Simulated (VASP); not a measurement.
The system is Ga2AsP.

```
As Ga P
1.0
     1.96511    1.13456    6.41726
    -1.96511    1.13456    6.41726
     0.00000   -2.26911    6.41726
As Ga P
1 2 1
Direct
  0.87507 0.87507 0.87507
  0.49751 0.49751 0.49751
  0.00244 0.00244 0.00244
  0.37498 0.37498 0.37498
```

The cell comes from a database or a generator and needn't be the stable form of this composition.

| Item | Value |
| --- | --- |
| Program | VASP 6.6.1 |
| Task | relaxation of cell and atoms |
| Functional | LDA |
| Potentials or basis | VASP PAW LDA potentials, release 64 (As, Ga_d, P) |
| Cutoff | 600 eV |
| k mesh | 8 × 8 × 8 |
| Occupations | gaussian, width 0.02 eV |
| Spin | no spin polarisation |

At the start: pressure -2.4 GPa; volume 21.46 Å³/atom.

**Question.** How do energy, volume and symmetry change on relaxing?

**Answer.** Over 12 steps the energy falls by 4.9 meV/atom and the volume is 20.82 Å³/atom (-3.0 %); space group R3m (No. 160, to 0.05 Å).

Step by step:
| step | energy change (eV) | largest force (eV/Å) | pressure (GPa) | volume (Å³) |
| --- | --- | --- | --- | --- |
| 1 | 0.0000 | 0.0086 | -2.37 | 85.84 |
| 2 | -0.0143 | 0.0421 | 1.51 | 81.96 |
| 3 | -0.0196 | 0.0299 | -0.12 | 83.26 |
| 4 | -0.0195 | 0.0307 | 0.15 | 83.16 |
| 5 | -0.0196 | 0.0101 | -0.19 | 83.39 |
| 6 | -0.0196 | 0.0199 | 0.07 | 83.28 |
| 7 | -0.0196 | 0.0157 | -0.12 | 83.32 |
| 8 | -0.0196 | 0.0174 | -0.06 | 83.31 |
| 9 | -0.0196 | 0.0182 | -0.06 | 83.30 |
| 10 | -0.0196 | 0.0188 | -0.05 | 83.29 |
| 11 | -0.0196 | 0.0194 | -0.05 | 83.29 |
| 12 | -0.0196 | 0.0046 | 0.01 | 83.27 |

Final structure:
```cif
data_structure
_symmetry_space_group_name_H-M 'P 1'
_symmetry_Int_Tables_number 1
_cell_length_a 6.7394
_cell_length_b 6.7394
_cell_length_c 6.7394
_cell_angle_alpha 33.548
_cell_angle_beta 33.548
_cell_angle_gamma 33.548
_cell_volume 83.27
loop_
_atom_site_label
_atom_site_type_symbol
_atom_site_fract_x
_atom_site_fract_y
_atom_site_fract_z
_atom_site_occupancy
As1 As 0.87518 0.87518 0.87518 1
Ga1 Ga 0.49744 0.49744 0.49744 1
Ga2 Ga 0.00250 0.00250 0.00250 1
P1 P 0.37489 0.37489 0.37489 1
```

Timing: the LDA cell relaxation behind this (4 atoms in its input) took 9.8 min on 2 MPI ranks of AMD EPYC 9R14 (Zen 4). The command was `mpirun -np 2 vasp_std > vasp.out`. The host was shared, so the time is rough.
